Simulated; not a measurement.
Set up this calculation, as the native input.

```
Task                : relaxation of cell and atoms
Functional          : PBE
Dispersion          : D3(BJ)
Potentials or basis : built-in PAW
Cutoff              : 420 eV (not typed: the program's choice for these potentials)
k mesh              : 8 × 8 × 8
Occupations         : fermi-dirac, width 0.05 eV
Spin                : no spin polarisation
```

Crystal: ScAs.

```
As Sc
1.0
     0.00000    2.73200    2.73200
     2.73200    0.00000    2.73200
     2.73200    2.73200    0.00000
As Sc
1 1
Cartesian
  2.7320 2.7320 2.7320
  0.0000 0.0000 0.0000
```

These files were run (other wordings do the same):

input.yaml

```yaml
crystal:
  lattice:
    - [0.0, 2.732, 2.732]
    - [2.732, 0.0, 2.732]
    - [2.732, 2.732, 0.0]
  atoms:
    - { symbol: As, position: [0.5, 0.5, 0.5] }
    - { symbol: Sc, position: [0.0, 0.0, 0.0] }
hamiltonian:
  xc: pbe
  pseudopotentials: { kind: paw }
  dispersion: d3bj
kpoints:
  mp_grid: { grid: [8, 8, 8] }
scf:
  occupations: { method: fermi_dirac, width: 0.05 }
output:
  forces: true
  stress: true
relax:
  f_tol: 0.01
  max_steps: 40
  cell: { stress_tol: 0.05 }
```

Potentials or basis: built-in PAW.

Run with:

```bash
$ dft run input.yaml --threads 2 --pin off --max-ram 5632MiB --backend cpu --events-out ev --progress --plain --runs-dir out
```

Results of the run:

The relaxed volume is 19.78 Å³/atom. The relaxed cell is a = 3.825 Å, b = 3.825 Å, c = 3.825 Å, α = 60.00°, β = 60.00°, γ = 60.00° and the space group after relaxing (to 0.05 Å) is Fm-3m (No. 225). The energy gained by relaxing is 5.2 meV/atom and the ionic steps are 5. The pressure after relaxing is 0.0 GPa.

Caveat: the plane-wave basis is chosen anew once the cell has moved, so the energies of steps on either side of that aren't comparable.

Run time: 1.6 s on 2 threads of AMD EPYC 9R45 96-Core Processor (Zen 5) (shared host), peak memory 0.4 GiB.
